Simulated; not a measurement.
# Zn2SeS: energy from the work of forces and stress

```yaml
crystal:
  lattice:
    - [3.90929, 0.00000, 0.00000]
    - [0.00000, 3.90929, 0.00000]
    - [0.00000, 0.00000, 5.52212]
  atoms:
    - { symbol: Zn, position: [0.50000, 0.00000, 0.76306] }
    - { symbol: Zn, position: [0.00000, 0.50000, 0.23694] }
    - { symbol: Se, position: [0.00000, 0.00000, 0.50000] }
    - { symbol: S, position: [0.50000, 0.50000, 0.00000] }
```

Method: DFT PBE, scalar-relativistic, plane waves, PAW.

Settings: cutoff 420 eV, Γ-centred mesh 8×8×6 on the computed 4-atom cell, Gaussian smearing of 0.02 eV; no spin polarisation.

At the start the stress (GPa, compression positive, xx yy zz yz xz xy) is 2.22 2.22 2.27 0.00 0.00 0.00 and the forces (eV/Å) are Zn1 (0.00, 0.00, 0.01); Zn2 (0.00, 0.00, -0.01); Se3 (0.00, 0.00, 0.00); S4 (0.00, 0.00, 0.00). Each variant moves atoms by u and then strains the cell by ε, so an atom ends at (r + u)(1 + ε); shears are tensor components, each standing twice in ε. The starting volume is 84.39 Å³.

Variant 1: strain (xx yy zz yz xz xy, %) 1.77 1.77 -1.23 0.00 0.00 0.00, moves (Å) Zn1 (0.000, 0.000, 0.141); Zn2 (0.000, 0.000, -0.141). There the stress is 1.00 1.00 0.61 0.00 0.00 0.00 GPa and the forces (eV/Å) are Zn1 (0.00, 0.00, -1.25); Zn2 (0.00, 0.00, 1.25); Se3 (0.00, 0.00, 0.00); S4 (0.00, 0.00, 0.00).

Variant 2: strain (xx yy zz yz xz xy, %) -2.12 -2.12 0.88 0.00 0.00 0.00, moves (Å) Zn1 (0.000, 0.000, 0.141); Zn2 (0.000, 0.000, -0.141). There the stress is 6.28 6.28 3.25 0.00 0.00 0.00 GPa and the forces (eV/Å) are Zn1 (0.00, 0.00, -1.53); Zn2 (0.00, 0.00, 1.53); Se3 (0.00, 0.00, 0.00); S4 (0.00, 0.00, 0.00).

Variant 3: strain (xx yy zz yz xz xy, %) -4.38 -3.17 -2.26 -0.28 -0.17 2.00, moves (Å) Zn1 (0.070, -0.230, 0.148); Zn2 (0.042, 0.138, -0.322); Se3 (-0.117, 0.105, 0.141); S4 (0.005, -0.013, 0.033). There the stress is 23.48 12.29 11.87 -5.70 -4.87 0.66 GPa and the forces (eV/Å) are Zn1 (-1.15, 2.04, -1.87); Zn2 (-0.91, 0.28, 3.64); Se3 (1.50, 0.05, -1.64); S4 (0.56, -2.38, -0.12).

Variant 4: strain (xx yy zz yz xz xy, %) 1.70 1.70 7.70 0.00 0.00 0.00, moves (Å) Zn1 (0.000, 0.000, 0.354); Zn2 (0.000, 0.000, -0.354). There the stress is 1.64 1.64 -6.92 0.00 0.00 0.00 GPa and the forces (eV/Å) are Zn1 (0.00, 0.00, -2.88); Zn2 (0.00, 0.00, 2.88); Se3 (0.00, 0.00, 0.00); S4 (0.00, 0.00, 0.00).

Question: Estimate each change of free energy from forces and stresses by the trapezoid rule along the path (r + tu)(1 + tε), t from 0 to 1, and compare with the computed change.

Answer: The derivative of the energy along the path is −F·u(1 + tε) for the atoms and −V σ(1 + tε)⁻¹ : ε for the cell, with F, σ and V taken at t (σ positive in compression; 1 eV/Å³ = 160.2 GPa). Averaging t = 0 and t = 1 gives, in meV per atom:
| variant | work on atoms | work on cell | sum | computed |
| --- | --- | --- | --- | --- |
| 1 | 43.0 | -5.1 | 37.9 | 40.6 |
| 2 | 54.0 | 20.4 | 74.5 | 71.4 |
| 3 | 286.7 | 115.0 | 401.7 | 376.1 |
| 4 | 273.1 | 15.8 | 288.9 | 315.8 |

The rule is exact for a quadratic energy surface and overshoots a term ct³ by c/2, so the difference between the last two columns measures the net anharmonic part along the path (terms of opposite sign can cancel, and the finite basis adds a little): 4 to 9 % here.

Some of these cells have no gap on the mesh, and for them the smearing is narrow.

Time and hardware: 5 timed runs behind this (PBE single point; inputs of 4 atoms) took 5.6 to 20 s of wall time each (median 6.6 s), on one thread of Arm Neoverse V1 (where recorded). Launch command of the longest: `dft run input.yaml --threads 1 --pin off --max-ram 2560MiB --backend cpu --events-out ev --progress --plain --runs-dir out`. Some hosts were shared with other jobs. The program was a development build.
